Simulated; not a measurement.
# SrCa under pressure: fit and missing row

SrCa, P-6m2, a = 4.091 Å, c = 6.709 Å. The structure is a Materials Project entry; whether it is the stable form wasn't checked. The program: PBE, PAW, 420 eV, Γ-centred 12×12×6 mesh on 2 atoms, Gaussian smearing 0.10 eV; no spin polarisation. Cell and atoms are relaxed at each pressure, and no other structure is tried, so the rows at high pressure may lie past a change of phase.

| V (Å³/atom) | P (GPa) |
| --- | --- |
| ? | 60.02 |
| 23.026 | 30.02 |
| 29.078 | 14.96 |
| 34.258 | 8.00 |
| 41.053 | 2.99 |
| 48.625 | 0.01 |

Problem. Take V0 = 48.625 Å³/atom, count pressures from its P0 = 0.01 GPa, fit the third-order Birch–Murnaghan form to the other rows, and predict the missing volume.

Solution. With the Eulerian strain f = ½[(V0/V)^(2/3) − 1] and y = (P − P0)/[3f(1 + 2f)^(5/2)], the form is the line y = B0 + 1.5 B0 (B0′ − 4) f. Rows (f, y): 0.32300, 8.91; 0.20442, 10.35; 0.13149, 11.30; 0.05973, 12.54. Means f = 0.1797, y = 10.775; Σ(Δf)² = 0.03786, ΣΔfΔy = -0.5148; the slope is their ratio. y = 13.22 − 13.60 f GPa, so B0 = 13.2 GPa and B0′ = 4 + 2 × (-13.60)/(3 × 13.22) = 3.31. P = 60.02 GPa is met at f = 0.54538 (y = 5.803), so V = V0 (1 + 2f)^(−3/2) = 16.084 Å³/atom. The run gave 16.678 Å³/atom, so the fit is 0.594 Å³/atom too low, 1.9 % of the span of the series, against an rms of 0.079 Å³/atom on the fitted rows. The row lies outside the fitted range. The row closest to V0 fixes y poorly, since a few hundredths of a GPa are divided by a small f; without it the line misses by less than half as much. The nearest row lies 16 % from V0, so B0 and B0′ are extrapolations to f = 0.

The mesh isn't the same in all rows (12×12×6, 15×15×8).

Cost: 6 of the runs behind this (inputs of 2 atoms) needed 10 to 74 s of wall time each (median 54 s), on 1 to 2 threads of Intel Xeon 6975P-C (Granite Rapids), where recorded. For example: PBE cell relaxation, 10 s on 2 threads. Some hosts were shared with other jobs. The program was a development build.
